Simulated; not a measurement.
# CuCl: response to strain

CuCl is deformed so: equal xx and yy strain of +1 %. What stress and forces result, by LAPW, PAW and all-electron datasets made for the crystal?

Method: DFT PBEsol, scalar-relativistic.

### Step 1. Starting point

It takes space group P6_3mc (No. 186, hexagonal). Conventional cell: a = 3.910 Å, b = 3.910 Å, c = 6.420 Å, α = 90.00°, β = 90.00°, γ = 120.00°. Around Cu (site symmetry 3m) lie 4 Cl at 2.38 to 2.47 Å. Around Cl (site symmetry 3m) lie 4 Cu at 2.38 to 2.47 Å.

Structure file:

```xyz
4
Lattice="3.9100 0.0000 0.0000 -1.9550 3.3862 0.0000 0.0000 0.0000 6.4200" Properties=species:S:1:pos:R:3 pbc="T T T"
Cu    0.0000    2.2574    0.0000
Cu    1.9550    1.1287    3.2100
Cl    0.0000    2.2574    2.4717
Cl    1.9550    1.1287    5.6817
```

Atoms are numbered in the order of the input: Cu1, Cu2, Cl3, Cl4.

### Step 2. The deformed structure

Space group P6_3mc before, P6_3mc after.

### Step 3. LAPW, all electrons

input.yaml reads:

```yaml
crystal:
  lattice:
    - [3.9491002935, 0.0, 0.0]
    - [-1.9745501468, 3.4200211763, 0.0]
    - [0.0, 0.0, 6.42]
  atoms:
    - { symbol: Cu, position: [0.3333333333, 0.6666666667, 0.0] }
    - { symbol: Cu, position: [0.6666666667, 0.3333333333, 0.5] }
    - { symbol: Cl, position: [0.3333333333, 0.6666666667, 0.385] }
    - { symbol: Cl, position: [0.6666666667, 0.3333333333, 0.885] }
kpoints:
  mp_grid: { grid: [12, 12, 7] }
  band_path:
    path:
      - [0.0, 0.0, 0.0]
      - [0.5, 0.0, 0.0]
      - [0.3333333333, 0.3333333333, 0.0]
      - [0.0, 0.0, 0.0]
      - [0.0, 0.0, 0.5]
      - [0.5, 0.0, 0.5]
      - [0.3333333333, 0.3333333333, 0.5]
      - [0.0, 0.0, 0.5]
      - [0.5, 0.0, 0.5]
    npoints: 5
scf:
  occupations: { method: fermi_dirac, width: 0.03 }
hamiltonian:
  xc: pbesol
  pseudopotentials: { kind: all_electron, lapw: { basis_error: 0.001 } }
output:
  forces: true
  stress: true
  eigenvalues: true
```

On the command line:

```
> dft run input.yaml --threads 1 --pin off --max-ram 6144MiB --backend cpu --events-out ev --progress --plain --runs-dir out
```

### Step 4. PAW on the default files

input.yaml reads:

```yaml
crystal:
  lattice:
    - [3.9491002935, 0.0, 0.0]
    - [-1.9745501468, 3.4200211763, 0.0]
    - [0.0, 0.0, 6.42]
  atoms:
    - { symbol: Cu, position: [0.3333333333, 0.6666666667, 0.0] }
    - { symbol: Cu, position: [0.6666666667, 0.3333333333, 0.5] }
    - { symbol: Cl, position: [0.3333333333, 0.6666666667, 0.385] }
    - { symbol: Cl, position: [0.6666666667, 0.3333333333, 0.885] }
kpoints:
  mp_grid: { grid: [12, 12, 7] }
scf:
  occupations: { method: fermi_dirac, width: 0.03 }
hamiltonian:
  xc: pbesol
  pseudopotentials: { kind: paw }
output:
  forces: true
  stress: true
  eigenvalues: true
  efg: { contact_densities: true }
```

### Step 5. All-electron PAW on datasets made for the crystal

Changes to input.yaml since step 4:

```diff
@@ -16,3 +16,3 @@
   xc: pbesol
-  pseudopotentials: { kind: paw }
+  pseudopotentials: { kind: all_electron, datasets: crystal }
 output:
```

(Steps that only read results are left out.)

What does the calculation give? Wanted: pressure; largest shear or deviatoric stress.

**Answer**, as computed:

| quantity | value |
| --- | --- |
| pressure | LAPW -6.47, PAW -6.49, crystal datasets -6.47 GPa |
| largest shear or deviatoric stress (LAPW) | 0.24 GPa |

**Reading.** The largest part of the stress beyond the pressure is 0.24 GPa in size, in the zz component; the atoms are carried along and not relaxed. No run of the undeformed cell stands beside it, so the pressure holds what the given cell had before the change. PAW: stress within 0.02 GPa of LAPW. Crystal datasets: stress within 0.01 GPa of LAPW.

Timing: 3 timed runs behind this (inputs of 4 atoms) took 14 s to 2.1 min of wall time each, on one thread of Intel Xeon Platinum 8488C (Sapphire Rapids). The hosts were shared with other jobs. The program was a development build.
